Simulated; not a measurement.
## Is this GdNbO4 structure a true minimum?

It was relaxed at this level from a Materials Project cell.

The calculation used DFT PBE, scalar-relativistic, plane waves, PAW. Cutoff 420 eV; k points 6×6×6 on the computed 12-atom cell (Γ-centred); Gaussian smearing, width 0.02 eV; collinear spin from starting moments 7.5 7.5 0.0 0.0 0.0 0.0 0.0 0.0 0.0 0.0 0.0 0.0 μB.

The cell below (12 atoms, space group C2/c (No. 15)) is relaxed within its symmetry.

```
Gd Nb O
1.0
     3.61640   -5.62043   -0.01142
     3.61640    5.62043   -0.01142
    -3.45486    0.00000    3.85240
Gd Nb O
2 2 8
Cartesian
  1.0253 4.1835 2.8779
  2.7527 -4.1835 0.9517
  1.0253 -1.2297 2.8779
  2.7527 1.2297 0.9517
  0.7652 -0.3791 1.1799
  4.7402 -0.3791 0.7235
  3.0128 0.3791 2.6497
  -0.9623 0.3791 3.1061
  2.4747 -2.3437 2.5270
  -0.4242 -2.3437 3.2288
  1.3033 2.3437 1.3026
  4.2021 2.3437 0.6008
```

For the test it was strained at random (σ = 1.5 % a component), the atoms were moved at random (σ = 0.15 Å), and all was relaxed again on a coarse 4×4×4 mesh (in the run’s order of axes) with 0.10 eV smearing, with no symmetry imposed.

The 4f shell of Gd is treated without a Hubbard U, which places its levels poorly. The magnetic state reached may not be the lowest.

Task: Is the structure stable against such a distortion?

Result: It returns, within 1 meV/atom of the unmoved cell on that mesh and with the same symmetry when read at 0.1 Å. So it is stable against the distortions that fit this cell and that this random move excites. Modes that don't fit the cell aren't tested.

Wall times with 12 atoms in the input, where recorded: PBE single point, 18 s; PBE cell relaxation (2 runs), 4.7 to 7.1 min each. They ran on 4 threads of Arm Neoverse V2. Launch command: `dft run input.yaml --threads 4 --pin off --max-ram 8192MiB --backend cpu --events-out ev --progress --plain --runs-dir out`. This isn't a like-for-like benchmark. The hosts were shared, so the times are rough. The program was a development build.
